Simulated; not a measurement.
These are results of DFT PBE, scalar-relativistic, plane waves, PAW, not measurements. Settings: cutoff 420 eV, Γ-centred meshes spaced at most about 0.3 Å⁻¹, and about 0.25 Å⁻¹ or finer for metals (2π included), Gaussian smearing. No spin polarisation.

Temperature and zero-point effects are left out.

Two relaxed structures of Ca3Pd:

A.

```
CELL_PARAMETERS angstrom
7.77406 0.00000 0.00000
0.00000 9.75409 0.00000
0.00000 0.00000 6.65392
ATOMIC_POSITIONS crystal
Ca 0.67131 0.06562 0.33747
Ca 0.17131 0.43438 0.16253
Ca 0.32869 0.56562 0.66253
Ca 0.82869 0.93438 0.83747
Ca 0.32869 0.93438 0.66253
Ca 0.82869 0.56562 0.83747
Ca 0.67131 0.43438 0.33747
Ca 0.17131 0.06562 0.16253
Ca 0.54032 0.25000 0.85811
Ca 0.04032 0.25000 0.64189
Ca 0.45968 0.75000 0.14189
Ca 0.95968 0.75000 0.35811
Pd 0.87747 0.25000 0.04768
Pd 0.37747 0.25000 0.45232
Pd 0.12253 0.75000 0.95232
Pd 0.62253 0.75000 0.54768
```

B.

```
CELL_PARAMETERS angstrom
-2.39184 2.39184 5.15274
2.39184 -2.39184 5.15274
2.39184 2.39184 -5.15274
ATOMIC_POSITIONS crystal
Ca 0.50000 0.50000 0.00000
Ca 0.25000 0.75000 0.50000
Ca 0.75000 0.25000 0.50000
Pd 0.00000 0.00000 0.00000
```

Question: Which would you expect to be lower, and how large is the difference?

Answer: A is lower, by 0.30 eV/atom. A has space group Pnma (No. 62), 31.5 Å³/atom and no gap on its mesh; B has the TiAl3 (D0_22) type, space group I4/mmm (No. 139), 29.5 Å³/atom and no gap. Counting all near atoms (those within 1.25 times the shortest distance at each site; a plus sign parts nearer from farther groups; a slash parts the counts of unlike sites), A has Ca 2/2+4, Pd 6+2 and B has Ca 12, Pd 12. The lower one is the more open, so pressure narrows the difference. Origin: A, reached from a Materials Project cell; B, invented.

Cells relaxed within their symmetry can be saddle points.
